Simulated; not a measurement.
MgO2: energy along a strain

MgO2, R-3m, a = 3.210 Å, c = 10.482 Å (as given, not relaxed at this level: -10.1 GPa, forces to 0.45 eV/Å). The structure is a Materials Project entry; whether it is the stable form wasn't checked. The program: LDA, PAW, 420 eV, Γ-centred 12×12×12 mesh on 3 atoms, Fermi-Dirac smearing 0.02 eV; no spin polarisation. Cell vectors (Å): 1.605 0.927 3.494; -1.605 0.927 3.494; 0.000 -1.853 3.494. The cell is strained by x per cent times the pattern (1 -1 0 0 0 0) in the order xx yy zz yz xz xy (engineering shears), with fractional coordinates held. y is the free energy over the start, V0 = 10.390 Å³/atom.

| x (%) | y (meV/atom) |
| --- | --- |
| -6.00 | ? |
| -4.50 | 18.61 |
| -3.00 | 8.19 |
| -1.50 | 2.04 |
| 0.00 | 0.00 |
| 1.50 | 2.01 |
| 3.00 | 7.97 |
| 4.50 | 17.84 |
| 5.25 | 24.21 |
| 6.00 | 31.59 |

Question: Fit y = c1 x + c2 x² + c3 x³ to the other rows, get the stiffness along the pattern, and predict the missing energy.

Answer: Least squares on the rows shown. y = −0.0089418 x + 0.89990 x² − 0.0036069 x³. The clamped-ion stiffness p·C·p = 2 × 8.999 eV × 160.2 / 10.390 Å³ = 278 GPa (second derivative at the start, which stands under stress). At x = -6.00 the fit asked for gives 33.23 meV/atom. The run gave 33.44 meV/atom, so the fit is 0.21 meV/atom too low, 0.63 % of the span of the series, against an rms of 0.02 meV/atom on the fitted rows. The row lies outside the fitted range. With a term in x⁴ added, a fit to the same known rows predicts 33.43 meV/atom, so most of the miss is curvature that the known rows already hold.

Cost: 10 runs of about 1.8 core-minutes in all, on Arm Neoverse V1 (shared hosts).